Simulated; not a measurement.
# CuPd (Skaergaardite) (Pm-3m): single point with PBE0

Aim: the single point of CuPd (Skaergaardite) with PBE0.

Program: an electronic-structure code. These are calculated values, not measurements. Logs are shortened: lines on timing, memory, paths and dates and some standing lists are left out, and cuts for length are marked.

## 1. The structure

The structure is cubic, space group Pm-3m (No. 221). The conventional cell has a = 2.988 Å, b = 2.988 Å, c = 2.988 Å, α = 90.00°, β = 90.00°, γ = 90.00°. Pd (site symmetry m-3m) has 8 Cu at 2.59 Å as nearest neighbours. Cu (site symmetry m-3m) is surrounded by 8 Pd at 2.59 Å.

## 2. Single point, PBE0

Input file input.yaml:

```yaml
crystal:
  lattice:
    - [2.988, 0.0, 0.0]
    - [0.0, 2.988, 0.0]
    - [0.0, 0.0, 2.988]
  atoms:
    - { symbol: Pd, position: [0.5, 0.5, 0.5] }
    - { symbol: Cu, position: [0.0, 0.0, 0.0] }
hamiltonian:
  xc: pbe0
  pseudopotentials: { kind: paw }
kpoints:
  mp_grid: { grid: [5, 5, 5] }
scf:
  occupations: { method: fermi_dirac, width: 0.05 }
output:
  forces: true
  stress: true
  eigenvalues: true
  write_density: true
  write_potential: true
  elf: true
  volumetric_format: npy
```

Potentials or basis: built-in PAW.

Launch:

```bash
dft run input.yaml --threads 2 --pin off --max-ram 5632MiB --backend cpu --events-out ev --progress --plain --runs-dir out
```

Log:

```text
Warning: output.stress: scf.convergence.dr2_threshold = 1e-7 eV (the SCF's general default) is looser than the 2e-10 eV advised for a printed stress (1e-10 eV for each atom of the cell: 2). What an SCF threshold leaves in a stress goes as its square root, and in the free energy as the threshold itself, and one threshold admits the most on a small cell: of the crystals measured, under no hybrid functional and no lock of the moments, on runs that ended without the residual-converged pass, on stresses that held no estimate of that error, the worst erred by over 100 MPa in a component at 1e-7 eV an atom and by under 5 at 1e-10. Set scf.convergence.dr2_threshold to 2e-10 eV or tighter. The threshold is an SCF's pass mark: one that does not reach it within its budget of iterations ends unconverged, or closes short of it on a stop that the run arms, and scf.convergence.dr2_threshold's page says what that costs each kind of run
Warning: output.stress: scf.exx.energy_threshold = 1e-6 eV is looser than the 2e-8 eV advised for a stress under a hybrid functional (1e-8 eV for each atom of the cell: 2). Every SCF of the exchange loop can meet its threshold on dr2 while the loop round them stops early: no threshold on dr2 bounds what that leaves in the stress. Set scf.exx.energy_threshold to 2e-8 eV or tighter. The threshold is the loop's pass mark: a loop that does not reach it within its budget of cycles ends unconverged, and scf.exx.energy_threshold's page has the law
Warning: RAYON_NUM_THREADS=2 ignored (pool sized by the plan → 2); use --threads N
Engine: dft, aarch64-unknown-linux-gnu
Pseudopotentials: kind: paw
Pseudopotential: Pd, paw, valence charge 18, recommended cutoff 420 eV (normal), Pd.paw
Pseudopotential: Cu, paw, valence charge 19, recommended cutoff 420 eV (normal), Cu.paw
Functional definition: PBE0
  parameter a = 0.25
  parameter kappa = 0.804
  parameter beta = 0.06672455060314922
  exchange = (1 - a)*pbe_x(kappa = kappa, mu = beta*pi^2/3) + a*exact_x
  correlation = pbe_c(beta = beta)
Crystal: 2 atoms, lattice volume = 26.677 Å³
Basis set: ecut = 420 eV, 485 PW (Γ), exchange–correlation on 40×40×40 points (8 copies of the dense FFT grid, shifted against one another)
Bands: 23, of which v1, the nominal top of the filled ones, is band 19 counted from 1 (18 counted from 0)
Symmetry: 48 space group operations
Space group: Pm-3m (ITA 221), of the structure as read, at distance tolerance 3.0e-5 Å
k-points: 10 of 125
Non-local potential: Pd, projectors of the file, l = 0: 2, l = 1: 2, l = 2: 2, l = 3: 1
Non-local potential: Cu, projectors of the file, l = 0: 3, l = 1: 2, l = 2: 3, l = 3: 1
PAW form: soft (Blöchl's): semilocal exchange-correlation on the pseudo side does not see the compensation charge
PAW frozen core: Pd, regenerated for the run's functional, and the local potential with it (the file was generated under x = pbe(κ = 0.804, μ = 0.2195149727645171), c = pbe(β = 0.06672455060314922))
PAW frozen core: Cu, regenerated for the run's functional, and the local potential with it (the file was generated under x = pbe(κ = 0.804, μ = 0.2195149727645171), c = pbe(β = 0.06672455060314922))
PAW one-centre angular grid: Pd, 590 points (default); XC on 64 Gauss nodes
PAW one-centre angular grid: Cu, 590 points (default); XC on 64 Gauss nodes
Initial density: superposition of atomic densities (neutral atoms: chi_scale 0, normalization atom), corrected by the library's trained network
Initial wavefunctions: pseudopotential atomic-orbital guess
Functional: x = pbe(κ = 0.804, μ = 0.2195149727645171), c = pbe(β = 0.06672455060314922), warm-up for x = 0.75 pbe(κ = 0.804, μ = 0.2195149727645171) + 0.25 exact, c = pbe(β = 0.06672455060314922)
SCF iter   1: F=—  HF=-13598.243656 eV  |F-HF|=—  |Δ(HF+E_count)|=         —  Δρ=5.71e-3  dr2=5.73e-3  ethr=1.77e-3  ⟨swp⟩=7.5  Hψ=967  notcnv=0
preconditioner: auto → none  [insulator: Δε(μ)=0.259 eV  Ē_g=10.726 eV  σ=0.050 eV  W_gap=0.56  n_scr=6 (ndim 8)  ℏωp=32.9 eV  f_vac=0.000  D(μ)=1.43/eV (n_scr^D=18)]
iter 2 solved again at ethr=6.85e-7 eV; its pass at ethr=1.55e-5 eV (dr2=2.53e-4 eV) is discarded
SCF iter   2: F=—  HF=-13598.243230 eV  |F-HF|=—  |Δ(HF+E_count)|=   4.26e-4  Δρ=1.24e-3  dr2=2.47e-4  ethr=6.85e-7  ⟨swp⟩=3.3  Hψ=981  notcnv=0  defer=1
SCF iter   3: F=—  HF=-13598.243250 eV  |F-HF|=—  |Δ(HF+E_count)|=   1.97e-5  Δρ=5.73e-4  dr2=4.85e-5  ethr=6.66e-7  ⟨swp⟩=2.4  Hψ=424  notcnv=0
SCF iter   4: F=—  HF=-13598.243260 eV  |F-HF|=—  |Δ(HF+E_count)|=   1.08e-5  Δρ=7.24e-5  dr2=4.65e-7  ethr=1.31e-7  ⟨swp⟩=2.9  Hψ=430  notcnv=0  defer=1
SCF iter   5: F=—  HF=-13598.243261 eV  |F-HF|=—  |Δ(HF+E_count)|=   7.59e-7  Δρ=1.35e-5  dr2=4.48e-8  ethr=1.26e-9  ⟨swp⟩=4.1  Hψ=607  notcnv=0  defer=1
SCF iter   6: F=—  HF=-13598.243261 eV  |F-HF|=—  |Δ(HF+E_count)|=   6.17e-9  Δρ=7.35e-6  dr2=8.56e-9  ethr=1.21e-10  ⟨swp⟩=3.1  Hψ=502  notcnv=0  defer=1
SCF iter   7: F=—  HF=-13598.243261 eV  |F-HF|=—  |Δ(HF+E_count)|=  6.26e-10  Δρ=1.64e-6  dr2=5.40e-10  ethr=2.31e-11  ⟨swp⟩=2.1  Hψ=420  notcnv=0
SCF iter   8: F=-13598.243261 eV  HF=-13598.243261 eV  |F-HF|=5.64e-11  |Δ(HF+E_count)|=  8.73e-11  Δρ=6.31e-7  dr2=6.55e-11  ethr=1.46e-12  ⟨swp⟩=3.1  Hψ=491  notcnv=0
SCF 1 converged in 8 iterations: F = -13598.243261 eV  dr2 = 6.55e-11
Initial density: handed on by an earlier stage of this run
Initial wavefunctions: those handed on with the density
Functional: x = 0.75 pbe(κ = 0.804, μ = 0.2195149727645171) + 0.25 exact, c = pbe(β = 0.06672455060314922)
Frozen-core exchange: fock
iter 1 solved again at ethr=1.48e-3 eV; its pass at ethr=1.00e-1 eV (dr2=5.47e-1 eV) is discarded
SCF iter   1: F=—  HF=-13599.341503 eV  |F-HF|=—  |Δ(HF+E_count)|=         —  Δρ=5.89e-2  dr2=5.98e-1  ethr=1.48e-3  ⟨swp⟩=2.1  Hψ=921  notcnv=0
preconditioner: auto → none  [insulator: Δε(μ)=0.452 eV  Ē_g=13.516 eV  σ=0.050 eV  W_gap=0.54  n_scr=6 (ndim 8)  ℏωp=32.9 eV  f_vac=0.000  D(μ)=0.95/eV (n_scr^D=6)]
SCF iter   2: F=—  HF=-13599.417866 eV  |F-HF|=—  |Δ(HF+E_count)|=   7.64e-2  Δρ=6.98e-2  dr2=8.53e-1  ethr=1.48e-3  ⟨swp⟩=4.0  Hψ=670  notcnv=0
SCF iter   3: F=—  HF=-13599.215442 eV  |F-HF|=—  |Δ(HF+E_count)|=   2.02e-1  Δρ=5.90e-3  dr2=5.91e-2  ethr=1.48e-3  ⟨swp⟩=3.0  Hψ=546  notcnv=0
SCF iter   4: F=—  HF=-13599.213027 eV  |F-HF|=—  |Δ(HF+E_count)|=   2.41e-3  Δρ=5.48e-3  dr2=6.60e-2  ethr=1.36e-5  ⟨swp⟩=3.0  Hψ=584  notcnv=0
SCF iter   5: F=—  HF=-13599.212305 eV  |F-HF|=—  |Δ(HF+E_count)|=   7.23e-4  Δρ=3.23e-3  dr2=4.69e-2  ethr=1.36e-5  ⟨swp⟩=3.0  Hψ=453  notcnv=0
SCF iter   6: F=—  HF=-13599.211995 eV  |F-HF|=—  |Δ(HF+E_count)|=   3.10e-4  Δρ=5.13e-4  dr2=4.93e-2  ethr=4.99e-6  ⟨swp⟩=2.0  Hψ=417  notcnv=0
SCF iter   7: F=—  HF=-13599.211994 eV  |F-HF|=—  |Δ(HF+E_count)|=   9.89e-8  Δρ=9.47e-5  dr2=1.86e-6  ethr=1.42e-7  ⟨swp⟩=3.2  Hψ=498  notcnv=0
SCF iter   8: F=—  HF=-13599.211994 eV  |F-HF|=—  |Δ(HF+E_count)|=   5.54e-7  Δρ=2.89e-5  dr2=1.89e-7  ethr=5.03e-9  ⟨swp⟩=3.2  Hψ=516  notcnv=0
SCF iter   9: F=-13599.211994 eV  HF=-13599.211994 eV  |F-HF|=2.33e-8  |Δ(HF+E_count)|=   5.72e-8  Δρ=1.48e-5  dr2=3.41e-8  ethr=5.11e-10  ⟨swp⟩=3.0  Hψ=539  notcnv=0
SCF 2 converged in 9 iterations: F = -13599.211994 eV  dr2 = 3.41e-8
hybrid outer 1: dexx = +3.704e-2 eV, tail = 1.08e-1 eV
Frozen-core exchange: fock
SCF iter   1: F=—  HF=-13599.272390 eV  |F-HF|=—  |Δ(HF+E_count)|=         —  Δρ=1.09e-2  dr2=2.34e-2  ethr=1.46e-3  ⟨swp⟩=2.0  Hψ=460  notcnv=0
preconditioner: auto → none  [insulator: Δε(μ)=0.497 eV  Ē_g=13.290 eV  σ=0.050 eV  W_gap=0.54  n_scr=6 (ndim 8)  ℏωp=32.9 eV  f_vac=0.000  D(μ)=0.95/eV (n_scr^D=6)]
SCF iter   2: F=—  HF=-13599.266942 eV  |F-HF|=—  |Δ(HF+E_count)|=   5.45e-3  Δρ=1.32e-3  dr2=1.24e-3  ethr=5.79e-5  ⟨swp⟩=3.0  Hψ=520  notcnv=0
SCF iter   3: F=—  HF=-13599.266864 eV  |F-HF|=—  |Δ(HF+E_count)|=   7.76e-5  Δρ=4.14e-4  dr2=8.81e-4  ethr=1.16e-6  ⟨swp⟩=3.2  Hψ=488  notcnv=0
SCF iter   4: F=-13599.274458 eV  HF=-13599.274772 eV  |F-HF|=3.14e-4  |Δ(HF+E_count)|=   7.91e-3  Δρ=1.46e-3  dr2=4.81e-4  ethr=4.44e-8  ⟨swp⟩=4.0  Hψ=731  notcnv=0
SCF 3 stopped early in 4 iterations: F = -13599.274458 eV  dr2 = 4.81e-4
hybrid outer 2: dexx = +8.616e-3 eV, tail = 1.14e-2 eV, Δε = 4.25e-1 eV (about 7.29e-2 eV left of the loop's levels)
Frozen-core exchange: fock
SCF iter   1: F=—  HF=-13599.274593 eV  |F-HF|=—  |Δ(HF+E_count)|=         —  Δρ=5.10e-4  dr2=5.12e-5  ethr=1.52e-5  ⟨swp⟩=2.0  Hψ=460  notcnv=0
preconditioner: auto → none  [insulator: Δε(μ)=0.691 eV  Ē_g=13.244 eV  σ=0.050 eV  W_gap=0.54  n_scr=6 (ndim 8)  ℏωp=32.9 eV  f_vac=0.000  D(μ)=0.95/eV (n_scr^D=6)]
SCF iter   2: F=—  HF=-13599.274585 eV  |F-HF|=—  |Δ(HF+E_count)|=   7.92e-6  Δρ=7.78e-5  dr2=6.84e-6  ethr=1.25e-7  ⟨swp⟩=3.0  Hψ=516  notcnv=0
SCF iter   3: F=—  HF=-13599.274585 eV  |F-HF|=—  |Δ(HF+E_count)|=   8.97e-8  Δρ=5.26e-5  dr2=6.06e-6  ethr=2.83e-9  ⟨swp⟩=3.1  Hψ=488  notcnv=0
SCF iter   4: F=—  HF=-13599.274585 eV  |F-HF|=—  |Δ(HF+E_count)|=   4.48e-8  Δρ=3.33e-5  dr2=5.77e-6  ethr=1.26e-9  ⟨swp⟩=2.0  Hψ=425  notcnv=0
SCF iter   5: F=—  HF=-13599.274585 eV  |F-HF|=—  |Δ(HF+E_count)|=   2.06e-8  Δρ=1.14e-5  dr2=5.65e-6  ethr=4.50e-10  ⟨swp⟩=2.1  Hψ=430  notcnv=0  defer=1
SCF iter   6: F=—  HF=-13599.274713 eV  |F-HF|=—  |Δ(HF+E_count)|=   1.29e-4  Δρ=1.92e-4  dr2=5.69e-6  ethr=5.33e-11  ⟨swp⟩=5.0  Hψ=912  notcnv=0
SCF iter   7: F=—  HF=-13599.274712 eV  |F-HF|=—  |Δ(HF+E_count)|=   1.68e-6  Δρ=4.34e-5  dr2=4.01e-7  ethr=5.33e-11  ⟨swp⟩=4.0  Hψ=781  notcnv=0
SCF iter   8: F=—  HF=-13599.274712 eV  |F-HF|=—  |Δ(HF+E_count)|=   8.64e-8  Δρ=5.65e-6  dr2=7.19e-8  ethr=5.33e-11  ⟨swp⟩=4.0  Hψ=690  notcnv=0
SCF iter   9: F=—  HF=-13599.274712 eV  |F-HF|=—  |Δ(HF+E_count)|=  6.48e-10  Δρ=7.41e-7  dr2=6.76e-8  ethr=1.25e-11  ⟨swp⟩=2.0  Hψ=417  notcnv=0
SCF iter  10: F=—  HF=-13599.274712 eV  |F-HF|=—  |Δ(HF+E_count)|=   4.71e-7  Δρ=1.31e-5  dr2=3.35e-8  ethr=1.82e-12 (applied; sched 1.00e-12)  ⟨swp⟩=5.0  Hψ=791  notcnv=0
SCF iter  11: F=-13599.274712 eV  HF=-13599.274712 eV  |F-HF|=4.80e-10  |Δ(HF+E_count)|=   1.04e-8  Δρ=1.75e-6  dr2=5.36e-9  ethr=1.60e-12 (applied; sched 1.00e-12)  ⟨swp⟩=4.0  Hψ=708  notcnv=0
SCF 4 converged in 11 iterations: F = -13599.274712 eV  dr2 = 5.36e-9
hybrid outer 3: dexx = +1.570e-5 eV, tail = 9.41e-8 eV, Δε = 2.46e-2 eV (about 5.21e-4 eV left of the loop's levels)
Frozen-core exchange: fock
SCF iter   1: F=—  HF=-13599.274711 eV  |F-HF|=—  |Δ(HF+E_count)|=         —  Δρ=1.01e-5  dr2=1.85e-8  ethr=1.27e-9  ⟨swp⟩=4.0  Hψ=520  notcnv=0
preconditioner: auto → none  [insulator: Δε(μ)=0.687 eV  Ē_g=13.242 eV  σ=0.050 eV  W_gap=0.54  n_scr=6 (ndim 8)  ℏωp=32.9 eV  f_vac=0.000  D(μ)=0.95/eV (n_scr^D=6)]
SCF iter   2: F=-13599.274711 eV  HF=-13599.274711 eV  |F-HF|=9.09e-11  |Δ(HF+E_count)|=   3.53e-9  Δρ=9.85e-7  dr2=7.29e-10  ethr=4.61e-11  ⟨swp⟩=3.0  Hψ=518  notcnv=0
SCF 5 converged in 2 iterations: F = -13599.274711 eV  dr2 = 7.29e-10
  Residual-converged pass: ⟨swp⟩=2.9  Hψ=441  notcnv=0  max |occ|·‖R‖ = 2.4e-6 eV (tolerance 2.4e-6 eV)  dr2=7.26e-10  dr2_onsite=8.41e-11  max |Δocc| = 3.4e-16
hybrid outer 4: dexx = +2.273e-9 eV, tail = 1.74e-9 eV, Δε = 1.94e-4 eV (about 4.09e-5 eV left of the loop's levels), ΔF = 1.37e-28 eV/Å (tail 7.81e-29)
hybrid SCF converged: 4 outer / 26 inner (+8 warm-up), last move |dexx| = 2.27e-9 eV, tail = 1.74e-9 eV
Stability not checked: this state was not tested for a lower state beside it, because the functional holds exact exchange (a hybrid, or Hartree-Fock), whose exchange loop this test does not read (fock_operator; see scf.lower_state_search)
Free energy (F): -13599.274711 eV
Frozen-core exchange: fock
Harris-Foulkes:  -13599.274711 eV  (|F-HF|=9.09e-11)
Internal energy: -13599.268090 eV  (E = F + TS)
E sigma→0 (E₀):  -13599.271401 eV
Entropy (-TS):   -0.006621 eV (-3.311 meV/atom)
Fermi energy:    17.246507 eV
--- Per-component energies (eV) ---
  E_band       = -598.745492
  E_kinetic    = 818.720930
  E_local      = -5925.379922  (includes V_loc(G=0)·N_el)
  E_nonlocal   = 622.587699
  E_hartree    = 2575.861474
  E_xc         = -198.956065
  E_vxc        = -251.772930  (∫ρ·V_xc dr)
  E_exx        = -195.536956  (= α·E_x^exact, valence–valence)
  E_paw        = -5290.923747  (= ΣΔE_a)
  E_vpaw       = -623.551430  (= ΣTr[D̂ρ^β])
  E_aug_tail   = 0.000451  (compensation charges beyond the density's cutoff)
  E_ewald      = -6004.847285
  E_core_change = -0.794671  (= ΣΔE_core)
  E_smearing   = -0.006621  (= −TS)
  E_closure    = 0.000001  (closes the sum)
  Σ components = -13599.274711   (vs F -13599.274711, Δ=0.00e0)
--- Forces (eV/Å), atoms counted from 1 ---
  atom   1  Pd     0.00000000     0.00000000     0.00000000
  atom   2  Cu    -0.00000000    -0.00000000     0.00000000
  max |Σ_I F_I| component: 1.42e-28 eV/Å
--- Stress (GPa, compression-positive) ---
        2.279419       0.000000       0.000000
        0.000000       2.279419       0.000000
        0.000000       0.000000       2.279419
  P = ⅓ Tr σ = 2.2794 GPa (22.794 kbar)
--- Band table (eV; the first three rows and the last of 10) ---
  k-point 0: bands = ["-100.2223", "-71.1045", "-56.0128", "-56.0128", "-56.0128", "-35.4597", "-35.4597", "-35.4597", "8.7101", "11.4504", "11.4504", "13.6804", "13.6804", "13.6804", "14.9900", "14.9900", "16.3575", "16.3575", "16.3575", "28.0291", "28.0291", "28.0291", "35.3198"]
  k-point 1: bands = ["-100.2222", "-71.1022", "-56.0163", "-56.0126", "-56.0126", "-35.4989", "-35.4585", "-35.4585", "9.5565", "11.7747", "11.8610", "13.7070", "13.7070", "13.8926", "14.6574", "15.1520", "15.6985", "15.6985", "16.1311", "24.5652", "29.5897", "29.5897", "34.7121"]
  k-point 2: bands = ["-100.2219", "-71.0985", "-56.0218", "-56.0123", "-56.0123", "-35.5620", "-35.4568", "-35.4568", "11.4993", "12.5123", "12.6280", "13.7872", "13.9247", "13.9247", "14.3774", "14.6288", "14.6288", "15.6319", "15.7230", "20.1574", "33.2285", "33.2285", "33.8058"]
  k-point 9: bands = ["-100.2208", "-71.0859", "-56.0212", "-56.0212", "-56.0212", "-35.5493", "-35.5489", "-35.5489", "12.1430", "12.4845", "12.4845", "13.4564", "13.4564", "13.5094", "14.7467", "14.7467", "16.1319", "16.1319", "22.8281", "26.0957", "26.0957", "26.3444", "30.1828"]
```

Run time: 13 s. Hardware: 2 threads of Arm Neoverse V1, shared host; peak memory 0.78 GiB.

Results:

```
Free energy            : -13599.2747 eV
Pressure               : 2.3 GPa
Band gap on the k mesh : none (metal or under the smearing width)
```

Levels at points of the mesh, in eV from the Fermi level:
```csv
k point,band 15,band 16,band 17,band 18,band 19,band 20,band 21,band 22,band 23
"(0.00, 0.00, 0.00)",-2.26,-2.26,-0.89,-0.89,-0.89,10.78,10.78,10.78,18.07
```

Caveat: the k mesh is coarse (spacing up to 0.42 Å⁻¹), so the values aren't converged, least of all with exact exchange; the pressure holds a Pulay correction of +0.3 GPa for the finite cutoff; the PAW data sets come from PBE, with cores solved anew for the run's functional, which leaves a small shift of forces and pressure; the thresholds are loose for stress.
